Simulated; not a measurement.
The system is ScGa3.

```
CELL_PARAMETERS angstrom
4.09500 0.00000 0.00000
0.00000 4.09500 0.00000
0.00000 0.00000 4.09500
ATOMIC_POSITIONS crystal
Ga 0.50000 0.50000 0.00000
Ga 0.50000 0.00000 0.50000
Ga 0.00000 0.50000 0.50000
Sc 0.00000 0.00000 0.00000
```

| Quantity | Value |
| --- | --- |
| Program | unnamed code |
| Task | relaxation of cell and atoms |
| Functional | BLYP |
| Dispersion | D4 |
| Potentials or basis | built-in PAW |
| Cutoff | 420 eV (not typed: the program's choice for these potentials) |
| k mesh | 7 × 7 × 7 |
| Occupations | fermi-dirac, width 0.05 eV |
| Spin | no spin polarisation |

At the start: volume 17.17 Å³/atom.

Task: Where does the relaxation end?

Result: It ends after 4 steps and the volume is 16.72 Å³/atom (-2.6 %); space group Pm-3m (No. 221, to 0.05 Å).

The path:
| step | energy change (eV) | largest force (eV/Å) | volume (Å³) |
| --- | --- | --- | --- |
| 1 | 0.0000 | 0.0000 | 68.67 |
| 2 | -0.0098 | 0.0000 | 66.34 |
| 3 | -0.0105 | 0.0000 | 66.88 |
| 4 | -0.0101 | 0.0000 | 66.88 |

Final structure:
```cif
data_structure
_symmetry_space_group_name_H-M 'P 1'
_symmetry_Int_Tables_number 1
_cell_length_a 4.0592
_cell_length_b 4.0592
_cell_length_c 4.0592
_cell_angle_alpha 90.000
_cell_angle_beta 90.000
_cell_angle_gamma 90.000
_cell_volume 66.88
loop_
_atom_site_label
_atom_site_type_symbol
_atom_site_fract_x
_atom_site_fract_y
_atom_site_fract_z
_atom_site_occupancy
Ga1 Ga 0.50000 0.50000 0.00000 1
Ga2 Ga 0.50000 0.00000 0.50000 1
Ga3 Ga 0.00000 0.50000 0.50000 1
Sc1 Sc 0.00000 0.00000 0.00000 1
```

Caveat: the plane-wave basis is chosen anew once the cell has moved, so the energies of steps on either side of that aren't comparable; the PAW data sets come from PBE, with cores solved anew for the run's functional, which leaves a small shift of forces and pressure.

Run time: the BLYP+D4 cell relaxation behind this (4 atoms in its input) took 3.2 s on 2 threads of Intel Xeon 6975P-C (Granite Rapids), with a peak memory of 0.44 GiB. Launch command: `dft run input.yaml --threads 2 --pin off --max-ram 5632MiB --backend cpu --events-out ev --progress --plain --runs-dir out`. The host was shared, so the time is rough. The program was a development build.
